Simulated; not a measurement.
# Bi12H2Se: reference runs

Aim: a first look at Bi12H2Se with PBE, on the cell as given.

Everything below comes from runs of the program. Logs are shortened: lines on timing, memory, paths and dates and some standing lists are left out, and cuts for length are marked.

## 1. The cell of the first run

The cell holds a slab with vacuum, 15 atoms: a = 9.492 Å, b = 6.572 Å, c = 23.782 Å, α = 90.00°, β = 90.00°, γ = 86.59°.

## 2. Single point, PBE

Input file input.yaml:

```yaml
crystal:
  lattice:
    - [9.4916425099, 0.0, 0.0]
    - [0.3912303335, 6.5601728912, 0.0]
    - [0.0, 0.0, 23.7820993567]
  atoms:
    - { symbol: Bi, position: [0.01611, 0.26611, 0.3363874602] }
    - { symbol: Bi, position: [0.51611, 0.26611, 0.3363874602] }
    - { symbol: Bi, position: [0.98389, 0.73389, 0.3363874602] }
    - { symbol: Bi, position: [0.48389, 0.73389, 0.3363874602] }
    - { symbol: Bi, position: [0.76611, 0.76611, 0.4319635338] }
    - { symbol: Bi, position: [0.26611, 0.76611, 0.4319635338] }
    - { symbol: Bi, position: [0.73389, 0.23389, 0.4319635338] }
    - { symbol: Bi, position: [0.23389, 0.23389, 0.4319635338] }
    - { symbol: Bi, position: [0.51611, 0.26611, 0.5275396074] }
    - { symbol: Bi, position: [0.01611, 0.26611, 0.5275396074] }
    - { symbol: Bi, position: [0.48389, 0.73389, 0.5275396074] }
    - { symbol: Bi, position: [0.98389, 0.73389, 0.5275396074] }
    - { symbol: Se, position: [0.5957100992, 0.5071144196, 0.6585667279] }
    - { symbol: H, position: [0.5, 0.5, 0.6065906605] }
    - { symbol: H, position: [0.7239831206, 0.4309089504, 0.6233848044] }
hamiltonian:
  xc: pbe
  pseudopotentials: { kind: paw }
kpoints:
  mp_grid: { grid: [3, 4, 1] }
scf:
  occupations: { method: fermi_dirac, width: 0.05 }
output:
  forces: true
  eigenvalues: true
efield:
  axis: 3
  dipole_correction: true
  ramp_width: 0.04
```

Potentials or basis: built-in PAW.

Run with:

```sh
> dft run input.yaml --threads 4 --pin off --max-ram 11264MiB --backend cpu --events-out ev --progress --plain --runs-dir out
```

Output:

```text
Warning: RAYON_NUM_THREADS=4 ignored (pool sized by the plan → 4); use --threads N
Engine: dft, aarch64-unknown-linux-gnu
Pseudopotentials: kind: paw
Pseudopotential: Bi, paw, valence charge 15, recommended cutoff 420 eV (normal), Bi.paw
Pseudopotential: Se, paw, valence charge 16, recommended cutoff 420 eV (normal), Se.paw
Pseudopotential: H, paw, valence charge 1, recommended cutoff 420 eV (normal), H.paw
Functional definition: PBE
  parameter kappa = 0.804
  parameter beta = 0.06672455060314922
  exchange = pbe_x(kappa = kappa, mu = beta*pi^2/3)
  correlation = pbe_c(beta = beta)
Crystal: 15 atoms, lattice volume = 1480.836 Å³
Basis set: ecut = 420 eV, 28891 PW (Γ), exchange–correlation on 128×90×320 points (8 copies of the dense FFT grid, shifted against one another)
Bands: 119, of which v1, the nominal top of the filled ones, is band 99 counted from 1 (98 counted from 0)
Symmetry: 1 space group operations
Space group: P1 (ITA 1), of the structure as read, at distance tolerance 1.1e-4 Å
k-points: 7 of 12 (time reversal used)
Non-local potential: Bi, projectors of the file, l = 0: 2, l = 1: 2, l = 2: 2, l = 3: 2
Non-local potential: Se, projectors of the file, l = 0: 2, l = 1: 2, l = 2: 3, l = 3: 1
Non-local potential: H, projectors of the file, l = 0: 2, l = 1: 1
PAW form: soft (Blöchl's): semilocal exchange-correlation on the pseudo side does not see the compensation charge
PAW one-centre angular grid: Bi, 590 points (default); XC on 64 Gauss nodes
PAW one-centre angular grid: Se, 590 points (default); XC on 64 Gauss nodes
PAW one-centre angular grid: H, 110 points (default); XC on 64 Gauss nodes
Initial density: superposition of atomic densities (neutral atoms: chi_scale 0, normalization atom), corrected by the library's trained network
Initial wavefunctions: pseudopotential atomic-orbital guess
Functional: x = pbe(κ = 0.804, μ = 0.2195149727645171), c = pbe(β = 0.06672455060314922)
SCF iter   1: F=—  HF=-154255.080129 eV  |F-HF|=—  |Δ(HF+E_count)|=         —  Δρ=1.51e-3  dr2=9.13e-2  ethr=1.77e-3  p=-0.068 e·Å  D=-8.33e-3 V/Å  ΔV_dip=0.20 eV  dr2_dipole=1.51e-3  V_vac-E_F(+/−)=4.56/4.36 eV  ⟨swp⟩=7.6  Hψ=3771  notcnv=0  defer=19
efield: sawtooth ramp at fractional position 0.9775 (placed from the atoms, in the widest stretch of the axis that holds none; the zero of the levels goes with the place), width 0.0400; the density the first Hamiltonian is built on has a dipole p = -0.068 e·Å; the dipole correction subtracts the counter field D = -8.33e-3 V/Å, which shifts the + side's vacuum level by +0.20 eV against the − side's; the planar-averaged density in the ramp window peaks in size at 1.5e-5 e/Å³
[... 20 lines left out ...]
--- Per-component energies (eV) ---
  E_band       = -3577.738149
  E_kinetic    = 3760.420773
  E_local      = -122972.191939  (includes V_loc(G=0)·N_el)
  E_nonlocal   = 6120.888245
  E_hartree    = 57283.584234
  E_xc         = -1925.357034
  E_vxc        = -1835.756202  (∫ρ·V_xc dr)
  E_paw        = -129871.543943  (= ΣΔE_a)
  E_vpaw       = -3216.978753  (= ΣTr[D̂ρ^β])
  E_aug_tail   = -0.008192  (compensation charges beyond the density's cutoff)
  E_efield     = 0.000143  (sawtooth field / dipole correction)
  E_vefield    = -1.262023  (∫n·V_field dr)
  E_ewald      = 33349.175431
  E_smearing   = -0.047357  (= −TS)
  E_closure    = -0.000000  (closes the sum)
  Σ components = -154255.079639   (vs F -154255.079639, Δ=0.00e0)
--- Forces (eV/Å), atoms counted from 1 ---
  atom   1  Bi    -0.36800914     0.56818549     0.03724680
  atom   2  Bi    -0.35051059     0.59339353     0.04259870
  atom   3  Bi     0.31272686    -0.56984448     0.04901668
  atom   4  Bi     0.31844569    -0.59411742     0.06640728
  atom   5  Bi    -0.76372614    -0.40223481    -0.02032724
  atom   6  Bi    -0.75805058    -0.36454709    -0.03434302
  atom   7  Bi     0.80096405     0.39433003    -0.05426494
  atom   8  Bi     0.81699111     0.37100011    -0.01798318
  atom   9  Bi    -0.49100396     0.16108782    -0.54773701
  atom  10  Bi    -0.34973817     0.60057282    -0.02653348
  atom  11  Bi     0.25772262    -0.21312177    -0.49369588
  atom  12  Bi     0.33626592    -0.60948466    -0.04507631
  atom  13  Se     0.69598095    -0.30535150     0.00226725
  atom  14  H      0.29617074    -0.01237671     0.60904969
  atom  15  H     -0.75422191     0.38251547     0.43338444
  max |Σ_I F_I| component: 9.80e-6 eV/Å
--- Band table (eV; the first three rows and the last of 7) ---
  k-point 0: bands = ["-48.2487", "-48.2340", "-48.0815", "-48.0142", "-47.9887", "-22.9471", "-22.9213", "-22.9115", "-22.8951", "-22.8912", "-22.8563", "-22.8382", "-22.8250", "-22.8158", "-22.8026", "-22.7969", "-22.7937", "-22.7863", "-22.7758", "-22.7713", "-22.7668", "-22.7576", "-22.7546", "-22.7469", "-22.7442", "-22.7416", "-22.7320", "-22.7194", "-22.7152", "-22.7118", "-22.7061", "-22.7018", "-22.6943", "-22.6905", "-22.6845", "-22.6831", "-22.6786", "-22.6771", "-22.6727", "-22.6711", "-22.6663", "-22.6647", "-22.6547", "-22.6516", "-22.6468", "-22.6436", "-22.6383", "-22.6324", "-22.6228", "-22.6196", "-22.6095", "-22.6058", "-22.6044", "-22.6021", "-22.5939", "-22.5894", "-22.5877", "-22.5834", "-22.5672", "-22.5467", "-22.5373", "-22.5208", "-22.5032", "-22.4876", "-22.4763", "-14.0563", "-12.5583", "-11.5286", "-11.4707", "-11.3349", "-11.1129", "-10.7433", "-10.0184", "-9.4975", "-9.4193", "-9.3273", "-9.2697", "-8.0734", "-6.2663", "-5.1052", "-4.2006", "-3.7817", "-3.5566", "-3.1731", "-3.0804", "-2.9225", "-2.7768", "-2.3620", "-2.3075", "-2.1709", "-2.0459", "-1.8347", "-1.7605", "-1.3450", "-1.2344", "-0.9678", "-0.7276", "-0.5281", "-0.1992", "0.3755", "0.4817", "0.5551", "0.6897", "1.5340", "1.8917", "1.9249", "2.1334", "2.8061", "2.9176", "2.9300", "3.3175", "3.3487", "3.4401", "3.6948", "3.7658", "3.9455", "4.2163", "4.2840", "4.3006"]
  k-point 1: bands = ["-48.2487", "-48.2340", "-48.0815", "-48.0142", "-47.9887", "-22.9284", "-22.9041", "-22.8970", "-22.8894", "-22.8808", "-22.8432", "-22.8384", "-22.8145", "-22.8064", "-22.7945", "-22.7888", "-22.7871", "-22.7776", "-22.7737", "-22.7653", "-22.7598", "-22.7543", "-22.7491", "-22.7469", "-22.7439", "-22.7414", "-22.7287", "-22.7205", "-22.7163", "-22.7113", "-22.7075", "-22.7038", "-22.6946", "-22.6911", "-22.6825", "-22.6795", "-22.6770", "-22.6736", "-22.6713", "-22.6686", "-22.6661", "-22.6618", "-22.6586", "-22.6509", "-22.6481", "-22.6443", "-22.6391", "-22.6353", "-22.6238", "-22.6199", "-22.6144", "-22.6114", "-22.6104", "-22.6040", "-22.6024", "-22.5986", "-22.5952", "-22.5921", "-22.5810", "-22.5585", "-22.5450", "-22.5356", "-22.5202", "-22.5099", "-22.5001", "-14.0538", "-12.3792", "-11.5234", "-11.2349", "-11.1717", "-11.1605", "-10.9650", "-9.8601", "-9.8138", "-9.7457", "-9.6094", "-9.5315", "-8.4643", "-6.2170", "-5.0489", "-3.6401", "-3.4389", "-3.3630", "-2.4760", "-2.4353", "-2.3589", "-2.2809", "-2.1633", "-2.1146", "-2.0147", "-1.9270", "-1.8499", "-1.3660", "-1.1180", "-1.0563", "-0.9831", "-0.7313", "-0.5829", "-0.2307", "0.0787", "0.1848", "0.4470", "0.4832", "1.2848", "1.6617", "2.0200", "2.0576", "2.3182", "2.3580", "2.7378", "2.8003", "2.8738", "2.9651", "3.0344", "3.0918", "3.5456", "3.6293", "3.8986", "3.9945"]
  k-point 2: bands = ["-48.2487", "-48.2340", "-48.0815", "-48.0142", "-47.9887", "-22.9140", "-22.8888", "-22.8823", "-22.8741", "-22.8558", "-22.8440", "-22.8295", "-22.8083", "-22.8012", "-22.7902", "-22.7839", "-22.7789", "-22.7692", "-22.7654", "-22.7601", "-22.7525", "-22.7503", "-22.7465", "-22.7438", "-22.7434", "-22.7375", "-22.7256", "-22.7168", "-22.7159", "-22.7116", "-22.7099", "-22.7037", "-22.6979", "-22.6931", "-22.6843", "-22.6790", "-22.6734", "-22.6703", "-22.6681", "-22.6659", "-22.6646", "-22.6625", "-22.6588", "-22.6476", "-22.6448", "-22.6444", "-22.6395", "-22.6318", "-22.6233", "-22.6208", "-22.6196", "-22.6163", "-22.6127", "-22.6109", "-22.6092", "-22.6090", "-22.6035", "-22.5997", "-22.5877", "-22.5789", "-22.5736", "-22.5535", "-22.5414", "-22.5283", "-22.5236", "-14.0514", "-11.9011", "-11.8387", "-11.4623", "-10.9446", "-10.7384", "-10.7323", "-10.4439", "-10.2541", "-10.0030", "-9.7683", "-9.2190", "-9.1329", "-6.1823", "-5.0060", "-3.1372", "-3.1333", "-2.9274", "-2.8210", "-2.1910", "-1.9965", "-1.9677", "-1.7049", "-1.6094", "-1.2066", "-1.0270", "-0.9878", "-0.9429", "-0.6959", "-0.5878", "-0.4870", "-0.3274", "-0.2976", "-0.2502", "-0.2028", "0.0765", "0.2291", "0.4820", "0.5037", "0.6187", "0.7346", "0.9209", "1.4150", "1.4621", "1.5637", "1.9228", "2.3934", "2.4304", "2.6231", "2.7274", "2.8975", "3.1115", "3.3588", "3.8700"]
  k-point 6: bands = ["-48.2487", "-48.2340", "-48.0815", "-48.0142", "-47.9887", "-22.9285", "-22.9040", "-22.8955", "-22.8854", "-22.8761", "-22.8537", "-22.8387", "-22.8134", "-22.8062", "-22.7951", "-22.7905", "-22.7856", "-22.7771", "-22.7701", "-22.7667", "-22.7618", "-22.7560", "-22.7523", "-22.7495", "-22.7460", "-22.7431", "-22.7301", "-22.7198", "-22.7152", "-22.7130", "-22.7077", "-22.7020", "-22.6976", "-22.6922", "-22.6832", "-22.6780", "-22.6765", "-22.6738", "-22.6710", "-22.6679", "-22.6656", "-22.6606", "-22.6588", "-22.6499", "-22.6446", "-22.6398", "-22.6365", "-22.6309", "-22.6249", "-22.6208", "-22.6125", "-22.6098", "-22.6080", "-22.6057", "-22.6002", "-22.5980", "-22.5909", "-22.5884", "-22.5788", "-22.5695", "-22.5539", "-22.5415", "-22.5156", "-22.5078", "-22.5017", "-14.0537", "-12.2114", "-11.9579", "-11.2083", "-11.1381", "-11.0231", "-10.6771", "-10.3294", "-9.7950", "-9.7539", "-9.6490", "-9.0383", "-8.6675", "-6.2154", "-5.0529", "-3.3546", "-3.3377", "-3.2331", "-2.8692", "-2.6971", "-2.5876", "-2.3074", "-2.1826", "-2.1205", "-1.9684", "-1.8948", "-1.5995", "-1.5224", "-1.3866", "-1.2016", "-0.8009", "-0.7070", "-0.6028", "-0.3816", "0.3360", "0.3734", "0.4218", "0.6019", "1.5316", "1.8005", "1.9060", "1.9725", "2.2654", "2.3554", "2.6959", "2.8809", "2.9823", "3.0849", "3.2221", "3.4360", "3.4890", "3.7347", "3.8039", "4.0931"]
```

Wall time 31 s (4 threads of Arm Neoverse V1, shared host); peak memory 3.4 GiB.

Results:

| Quantity | Value |
| --- | --- |
| Free energy | -154255.0796 eV |
| Largest force | 0.950 eV/Å |
| Band gap on the k mesh | none (metal or under the smearing width) |
| Work function of the upper face | 4.43 eV |
| Work function of the lower face | 4.29 eV |
| Dipole across the slab | -0.048 e·Å |

Forces on the atoms (eV/Å):
```
Bi  -0.368  0.568  0.037
Bi  -0.351  0.593  0.043
Bi   0.313 -0.570  0.049
Bi   0.318 -0.594  0.066
Bi  -0.764 -0.402 -0.020
Bi  -0.758 -0.365 -0.034
Bi   0.801  0.394 -0.054
Bi   0.817  0.371 -0.018
Bi  -0.491  0.161 -0.548
Bi  -0.350  0.601 -0.027
Bi   0.258 -0.213 -0.494
Bi   0.336 -0.609 -0.045
Se   0.696 -0.305  0.002
H    0.296 -0.012  0.609
H   -0.754  0.383  0.433
```

Levels at points of the mesh, in eV from the Fermi level:
```csv
k point,band 97,band 98,band 99,band 100,band 101,band 102
"(0.00, 0.00, 0.00)",-0.60,-0.40,-0.07,0.50,0.61,0.68
"(0.00, -0.50, 0.00)",-0.20,-0.17,-0.12,-0.08,0.20,0.36
```

Caveat: spin-orbit coupling is left out, which moves the levels of the heavy elements.
